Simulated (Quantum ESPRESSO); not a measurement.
# AlAu (Pm-3m) in Quantum ESPRESSO: further runs

Runs on AlAu. Level: PBEsol. Tasks: phonons.

All numbers are computed with Quantum ESPRESSO 7.5; they aren't measurements. Logs are shortened: lines on timing, memory, paths and dates and some standing lists are left out, and cuts for length are marked.

**1. Starting point**

It takes space group Pm-3m (No. 221, cubic). Conventional cell: a = 3.224 Å, b = 3.224 Å, c = 3.224 Å, α = 90.00°, β = 90.00°, γ = 90.00°. Au (site symmetry m-3m) has 8 Al at 2.79 Å as nearest neighbours. Al (site symmetry m-3m) is surrounded by 8 Au at 2.79 Å.

The cell comes from a database or a generator and needn't be the stable form of this composition.

**2. Phonons, PBEsol**

The input, pw.in:

```
&CONTROL
  calculation = 'scf'
  prefix = 'pwscf'
  outdir = './tmp'
  pseudo_dir = './pseudo'
  tprnfor = .true.
  tstress = .true.
  disk_io = 'low'
/
&SYSTEM
  ibrav = 0
  nat = 2
  ntyp = 2
  ecutwfc = 45
  ecutrho = 360
  nbnd = 13
  occupations = 'smearing'
  smearing = 'mv'
  degauss = 0.01469973
/
&ELECTRONS
  conv_thr = 4d-10
  electron_maxstep = 120
  mixing_beta = 0.5
/
ATOMIC_SPECIES
Au   196.9666 au_pbesol_v1.uspp.F.UPF
Al    26.9815 al_pbesol_v1.uspp.F.UPF
CELL_PARAMETERS bohr
   6.0923674217    0.0000000000    0.0000000000
   0.0000000000    6.0923674217    0.0000000000
   0.0000000000    0.0000000000    6.0923674217
ATOMIC_POSITIONS bohr
Au     3.0461837108    3.0461837108    3.0461837108
Al     0.0000000000    0.0000000000    0.0000000000
K_POINTS automatic
8 8 8 0 0 0
```

The input, relax.in:

```
&CONTROL
  calculation = 'vc-relax'
  prefix = 'pwscf'
  outdir = './tmp'
  pseudo_dir = './pseudo'
  tprnfor = .true.
  tstress = .true.
  disk_io = 'low'
  nstep = 40
  forc_conv_thr = 0.0001
  etot_conv_thr = 1d-06
/
&SYSTEM
  ibrav = 0
  nat = 2
  ntyp = 2
  ecutwfc = 45
  ecutrho = 360
  nbnd = 13
  occupations = 'smearing'
  smearing = 'mv'
  degauss = 0.01469973
/
&ELECTRONS
  conv_thr = 4d-10
  electron_maxstep = 120
  mixing_beta = 0.5
/
&IONS
  ion_dynamics = 'bfgs'
/
&CELL
  cell_dynamics = 'bfgs'
  press = 0
  press_conv_thr = 0.2
/
ATOMIC_SPECIES
Au   196.9666 au_pbesol_v1.uspp.F.UPF
Al    26.9815 al_pbesol_v1.uspp.F.UPF
CELL_PARAMETERS bohr
   6.0923674217    0.0000000000    0.0000000000
   0.0000000000    6.0923674217    0.0000000000
   0.0000000000    0.0000000000    6.0923674217
ATOMIC_POSITIONS bohr
Au     3.0461837108    3.0461837108    3.0461837108
Al     0.0000000000    0.0000000000    0.0000000000
K_POINTS automatic
8 8 8 0 0 0
```

The input, scf2.in:

```
&CONTROL
  calculation = 'scf'
  prefix = 'pwscf'
  outdir = './tmp'
  pseudo_dir = './pseudo'
  tprnfor = .true.
  tstress = .true.
  disk_io = 'low'
/
&SYSTEM
  ibrav = 0
  nat = 2
  ntyp = 2
  ecutwfc = 45
  ecutrho = 360
  nbnd = 13
  occupations = 'smearing'
  smearing = 'mv'
  degauss = 0.01469973
/
&ELECTRONS
  conv_thr = 1d-13
  electron_maxstep = 120
  mixing_beta = 0.5
  startingpot = 'file'
  startingwfc = 'file'
/
ATOMIC_SPECIES
Au   196.9666 au_pbesol_v1.uspp.F.UPF
Al    26.9815 al_pbesol_v1.uspp.F.UPF
CELL_PARAMETERS bohr
   5.9965831614    0.0000000000    0.0000000000
   0.0000000000    5.9965831614    0.0000000000
   0.0000000000    0.0000000000    5.9965831614
ATOMIC_POSITIONS bohr
Au     2.9982915807    2.9982915807    2.9982915807
Al     0.0000000000    0.0000000000    0.0000000000
K_POINTS automatic
8 8 8 0 0 0
```

The input, ph.in:

```
phonons of AlAu
&INPUTPH
  prefix = 'pwscf'
  outdir = './tmp'
  tr2_ph = 1d-18
  fildyn = 'dyn'
  niter_ph = 90
  alpha_mix(1) = 0.4
/
0.0000000000 0.0000000000 0.0000000000
```

The input, dynmat.in:

```
&INPUT
  fildyn = 'dyn'
  asr = 'crystal'
  filout = 'dynmat.disp'
  fileig = 'dynmat.eig'
/
```

Potentials or basis: GBRV 1.5 PBEsol.

Run with:

```bash
> OMP_NUM_THREADS=1 pw.x -in pw.in > pw.out
> OMP_NUM_THREADS=1 pw.x -in relax.in > relax.out
> OMP_NUM_THREADS=1 pw.x -in scf2.in > scf2.out
> OMP_NUM_THREADS=1 ph.x -in ph.in > ph.out
> OMP_NUM_THREADS=1 dynmat.x -in dynmat.in > dynmat.out
```

pw.out:

```text
This program is part of the open-source Quantum ESPRESSO suite
     for quantum simulation of materials; please cite
         "P. Giannozzi et al., J. Phys.:Condens. Matter 21 395502 (2009);
         "P. Giannozzi et al., J. Phys.:Condens. Matter 29 465901 (2017);
         "P. Giannozzi et al., J. Chem. Phys. 152 154105 (2020);
     in publications or presentations arising from this work. More details at

     Message from routine setup:
     using ibrav=0 with symmetry is DISCOURAGED, use correct ibrav instead

     G-vector sticks info
     --------------------
     sticks:   dense  smooth     PW     G-vecs:    dense   smooth      PW
     Sum        1069     529    177                26001     9171    1743

     Using Slab Decomposition

     bravais-lattice index     =            0
     lattice parameter (alat)  =       6.0924  a.u.
     unit-cell volume          =     226.1300 (a.u.)^3
     number of atoms/cell      =            2
     number of atomic types    =            2
     number of electrons       =        14.00
     number of Kohn-Sham states=           13
     kinetic-energy cutoff     =      45.0000  Ry
     charge density cutoff     =     360.0000  Ry
     scf convergence threshold =      4.0E-10
     mixing beta               =       0.5000
     number of iterations used =            8  plain     mixing
     Exchange-correlation= SLA  PW   PSX  PSC
                           (   1   4  10   8   0   0   0)

     celldm(1)=   6.092367  celldm(2)=   0.000000  celldm(3)=   0.000000
     celldm(4)=   0.000000  celldm(5)=   0.000000  celldm(6)=   0.000000

     crystal axes: (cart. coord. in units of alat)
               a(1) = (   1.000000   0.000000   0.000000 )
               a(2) = (   0.000000   1.000000   0.000000 )
               a(3) = (   0.000000   0.000000   1.000000 )

     reciprocal axes: (cart. coord. in units 2 pi/alat)
               b(1) = (  1.000000  0.000000  0.000000 )
               b(2) = (  0.000000  1.000000  0.000000 )
               b(3) = (  0.000000  0.000000  1.000000 )

     PseudoPot. # 1 for Au read from file:
     au_pbesol_v1.uspp.F.UPF
     Pseudo is Ultrasoft + core correction, Zval = 11.0
     Generated by new atomic code, or converted to UPF format
     Using radial grid of  985 points,  7 beta functions with:
                l(1) =   0
                l(2) =   0
                l(3) =   1
                l(4) =   1
                l(5) =   2
                l(6) =   2
                l(7) =   3
     Q(r) pseudized with  6 coefficients,  rinner =    1.900   1.900   1.900
                                                       1.900   1.900   1.900
                                                       1.900

     PseudoPot. # 2 for Al read from file:
     al_pbesol_v1.uspp.F.UPF
     Pseudo is Ultrasoft + core correction, Zval =  3.0
     Generated by new atomic code, or converted to UPF format
     Using radial grid of  893 points,  3 beta functions with:
                l(1) =   0
                l(2) =   1
                l(3) =   2
     Q(r) pseudized with  8 coefficients,  rinner =    0.900   0.900   0.900
                                                       0.900   0.900

     atomic species   valence    mass     pseudopotential
     Au               11.00   196.96660     Au( 1.00)
     Al                3.00    26.98150     Al( 1.00)

     48 Sym. Ops., with inversion, found

   Cartesian axes

     site n.     atom                  positions (alat units)
         1        Au     tau(   1) = (   0.5000000   0.5000000   0.5000000  )
         2        Al     tau(   2) = (   0.0000000   0.0000000   0.0000000  )

     number of k points=    35  Marzari-Vanderbilt smearing, width (Ry)=  0.0147
                       cart. coord. in units 2pi/alat
        k(    1) = (   0.0000000   0.0000000   0.0000000), wk =   0.0039062
        k(    2) = (   0.0000000   0.0000000   0.1250000), wk =   0.0234375
        k(    3) = (   0.0000000   0.0000000   0.2500000), wk =   0.0234375
        k(    4) = (   0.0000000   0.0000000   0.3750000), wk =   0.0234375
        k(    5) = (   0.0000000   0.0000000  -0.5000000), wk =   0.0117188
        k(    6) = (   0.0000000   0.1250000   0.1250000), wk =   0.0468750
[... 27 lines left out ...]
        k(   34) = (   0.3750000  -0.5000000  -0.5000000), wk =   0.0234375
        k(   35) = (  -0.5000000  -0.5000000  -0.5000000), wk =   0.0039062

     Dense  grid:    26001 G-vectors     FFT dimensions: (  40,  40,  40)

     Smooth grid:     9171 G-vectors     FFT dimensions: (  27,  27,  27)

     Initial potential from superposition of free atoms

     starting charge      13.9975, renormalised to      14.0000
     Starting wfcs are   13 randomized atomic wfcs

     Self-consistent Calculation

     iteration #  1     ecut=    45.00 Ry     beta= 0.50
     Davidson diagonalization with overlap
     ethr =  1.00E-02,  avg # of iterations =  4.0

     total energy              =    -121.35825220 Ry
     estimated scf accuracy    <       0.24373108 Ry

     iteration #  2     ecut=    45.00 Ry     beta= 0.50
     Davidson diagonalization with overlap
     ethr =  1.74E-03,  avg # of iterations =  2.0

     total energy              =    -121.43669187 Ry
     estimated scf accuracy    <       0.09848069 Ry

     iteration #  3     ecut=    45.00 Ry     beta= 0.50
     Davidson diagonalization with overlap
     ethr =  7.03E-04,  avg # of iterations =  1.0
[... 43 lines left out ...]
     total energy              =    -121.45263821 Ry
     estimated scf accuracy    <          1.4E-09 Ry

     iteration # 10     ecut=    45.00 Ry     beta= 0.50
     Davidson diagonalization with overlap
     ethr =  1.01E-11,  avg # of iterations =  3.0

     total energy              =    -121.45263821 Ry
     estimated scf accuracy    <          1.1E-09 Ry

     iteration # 11     ecut=    45.00 Ry     beta= 0.50
     Davidson diagonalization with overlap
     ethr =  7.72E-12,  avg # of iterations =  1.6

     End of self-consistent calculation

          k = 0.0000 0.0000 0.0000 (  1189 PWs)   bands (ev):

     1.1778   5.9210   5.9210   7.8045   7.8045   7.8045  15.3250  15.3250
    15.3250  19.0747  19.9174  19.9174  29.2083

          k = 0.0000 0.0000 0.1250 (  1177 PWs)   bands (ev):

     1.4314   5.9687   6.0131   7.6537   7.6537   7.8204  13.6801  15.7148
    15.7148  19.5184  19.6670  21.5918  27.0090

          k = 0.0000 0.0000 0.2500 (  1153 PWs)   bands (ev):

     2.1650   6.0874   6.1674   7.3246   7.3246   7.8591  11.3464  16.7612
    16.7612  19.0837  19.9206  24.4741  24.4746

          k = 0.0000 0.0000 0.3750 (  1165 PWs)   bands (ev):

     3.2747   5.9504   6.2118   7.0330   7.0330   7.8983   9.7032  18.2477
    18.2477  18.5272  20.5838  22.1695  22.1695
[... 38 lines left out ...]
     4.8261   5.1655   6.7590   7.0305   7.5057   7.8520   9.2337  14.9853
    15.4856  20.0131  20.6834  21.6376  24.2465

          k = 0.0000 0.3750 0.3750 (  1155 PWs)   bands (ev):

     4.4757   5.7139   7.1904   7.2378   7.5443   7.5496  10.4017  12.1917
    15.0839  19.6358  21.5230  23.1950  23.9434

          k = 0.0000 0.3750-0.5000 (  1142 PWs)   bands (ev):

     4.5789   5.8271   7.1107   7.2462   7.6285   8.6174   9.2233  12.5524
    13.8920  19.7428  21.9424  23.6254  23.6364

          k = 0.0000-0.5000-0.5000 (  1132 PWs)   bands (ev):

     4.4875   6.0483   7.1447   7.1447   8.6254   9.0302   9.0302  11.2467
    13.1921  19.6273  23.2745  23.2745  23.9464

          k = 0.1250 0.1250 0.1250 (  1168 PWs)   bands (ev):

     1.9293   6.1429   6.1429   7.4541   7.5365   7.5365  14.1011  14.4902
    14.4902  21.3179  21.3179  22.0229  24.7646

          k = 0.1250 0.1250 0.2500 (  1156 PWs)   bands (ev):

     2.6386   6.2567   6.2976   7.1711   7.2175   7.5734  11.9639  15.0324
    15.4008  20.6396  21.6283  22.9802  23.8271

          k = 0.1250 0.1250 0.3750 (  1159 PWs)   bands (ev):

     3.7003   5.8879   6.3937   6.8322   7.4231   7.6280  10.0702  16.2016
    16.5575  19.6213  19.7208  22.7562  23.1686
[... 18 lines left out ...]
     4.8852   5.4229   6.5699   6.8203   7.3904   8.4527   9.2957  15.3415
    15.5488  17.9560  19.4399  22.5045  24.5438

          k = 0.1250 0.3750 0.3750 (  1156 PWs)   bands (ev):

     4.5927   5.9261   6.7610   6.8501   7.8017   7.9507  10.8525  12.3329
    15.1937  17.9110  21.0283  22.0815  23.7073

          k = 0.1250 0.3750-0.5000 (  1144 PWs)   bands (ev):

     4.6829   6.0755   6.6353   6.8580   7.9135   9.2560   9.4075  12.8416
    13.8562  18.3841  20.7332  21.8994  24.7354

          k = 0.1250-0.5000-0.5000 (  1156 PWs)   bands (ev):

     4.5999   6.3570   6.6820   6.6820   8.6320   9.7085   9.7085  11.3224
    13.0924  18.5867  21.6058  21.6058  23.7019

          k = 0.2500 0.2500 0.2500 (  1166 PWs)   bands (ev):

     3.8664   6.4518   6.4518   7.1121   7.1488   7.1488  13.4040  13.6100
    13.6100  19.1904  20.7094  20.7094  25.5128

          k = 0.2500 0.2500 0.3750 (  1160 PWs)   bands (ev):

     4.5758   6.1779   6.2094   7.1232   7.2109   7.9913  11.3117  14.3022
    14.9873  17.3822  18.5355  21.2080  25.3390

          k = 0.2500 0.2500-0.5000 (  1140 PWs)   bands (ev):

     4.9807   5.9266   6.1035   7.1324   7.2558   9.3932   9.4597  15.1659
    16.0914  16.5367  16.7295  21.5464  24.7173

          k = 0.2500 0.3750 0.3750 (  1149 PWs)   bands (ev):

     4.8728   5.9720   6.1610   7.1622   7.9692   8.4709  11.9602  12.6489
    15.0955  16.1766  18.6744  19.6882  23.1970

          k = 0.2500 0.3750-0.5000 (  1152 PWs)   bands (ev):

     4.9494   5.9863   6.0447   7.1815   8.1298   9.8683  10.3753  13.6633
    13.6799  16.8124  17.8165  20.0261  22.0140

          k = 0.2500-0.5000-0.5000 (  1140 PWs)   bands (ev):

     4.8957   6.0131   6.0131   7.1962   8.6480  11.0204  11.0204  11.5967
    12.7687  17.1614  19.2944  19.2944  20.0923

          k = 0.3750 0.3750 0.3750 (  1136 PWs)   bands (ev):

     5.1346   5.7412   5.7412   8.0500   8.0500   9.3156  12.8379  13.3913
    13.3913  15.9858  17.5303  17.5303  20.7951

          k = 0.3750 0.3750-0.5000 (  1138 PWs)   bands (ev):

     5.2092   5.5930   5.6900   8.0757   8.3289  10.6978  11.4878  13.1371
    14.5143  15.5280  16.1711  18.2130  19.2814

          k = 0.3750-0.5000-0.5000 (  1128 PWs)   bands (ev):

     5.2362   5.5546   5.5546   8.2037   8.6641  12.2950  12.3001  12.4916
    12.4916  16.3204  16.7940  17.2231  17.2231

          k =-0.5000-0.5000-0.5000 (  1088 PWs)   bands (ev):

     5.3951   5.3951   5.3951   8.6708   8.6708  12.0582  13.4430  13.4430
    13.4430  14.6399  16.0720  16.0720  16.0720

     the Fermi energy is    12.5085 ev

!    total energy              =    -121.45263821 Ry
     estimated scf accuracy    <          2.9E-11 Ry
     smearing contrib. (-TS)   =      -0.00009340 Ry
     internal energy E=F+TS    =    -121.45254481 Ry

     The total energy is F=E-TS. E is the sum of the following terms:
     one-electron contribution =      -0.07376980 Ry
     hartree contribution      =      14.03061793 Ry
     xc contribution           =     -66.17908932 Ry
     ewald contribution        =     -69.23030362 Ry

     convergence has been achieved in  11 iterations

     Forces acting on atoms (cartesian axes, Ry/au):

     atom    1 type  1   force =     0.00000000    0.00000000    0.00000000
     atom    2 type  2   force =     0.00000000    0.00000000    0.00000000

     Total force =     0.000000     Total SCF correction =     0.000000

     Computing stress (Cartesian axis) and pressure

          total   stress  (Ry/bohr**3)                   (kbar)     P=      -52.13
  -0.00035434   0.00000000   0.00000000          -52.13        0.00        0.00
   0.00000000  -0.00035434   0.00000000            0.00      -52.13        0.00
   0.00000000   0.00000000  -0.00035434            0.00        0.00      -52.13

=------------------------------------------------------------------------------=
   JOB DONE.
=------------------------------------------------------------------------------=
```

It took 3.2 min on 1 thread of Intel Xeon Platinum 8488C (Sapphire Rapids), shared host; peak memory 0.22 GiB.

Results:

- Free energy: -1652.4735 eV
- Relaxed volume: 15.98 Å³/atom
- Relaxed cell: a = 3.173 Å, b = 3.173 Å, c = 3.173 Å, α = 90.00°, β = 90.00°, γ = 90.00°
- Space group after relaxing (to 0.05 Å): Pm-3m (No. 221)
- Pressure after relaxing: 0.0 GPa
- Band gap on the k mesh: none (metal or under the smearing width)
- Highest phonon frequency at Γ: 158 cm⁻¹

Step by step:
| step | energy change (eV) | largest force (eV/Å) | pressure (GPa) | volume (Å³) |
| --- | --- | --- | --- | --- |
| 1 | 0.0000 | 0.0000 | -5.21 | 33.51 |
| 2 | -0.0213 | 0.0000 | -2.45 | 32.63 |
| 3 | -0.0266 | 0.0000 | 0.29 | 31.88 |
| 4 | -0.0266 | 0.0000 | -0.02 | 31.96 |
| 5 | -0.0266 | 0.0000 | 0.00 | 31.95 |

Final structure:
```
Au Al
1.0
     3.17326    0.00000    0.00000
     0.00000    3.17326    0.00000
     0.00000    0.00000    3.17326
Au Al
1 1
Direct
  0.50000 0.50000 0.50000
  0.00000 0.00000 0.00000
```

Phonon frequencies in cm⁻¹ (negative: imaginary):
```tsv
q point	frequencies
(0.000, 0.000, 0.000)	-8 -8 -8 158 158 158
```

Optical modes at Γ, degenerate ones joined:
```
cm⁻¹  components  symmetry  active in
 157           3       T1u         IR
```

Caveat: the mesh is thin for the phonons of a metal. Spin-orbit coupling is left out, which matters for the levels of Au.

(Part 1 of 2 ends here.)
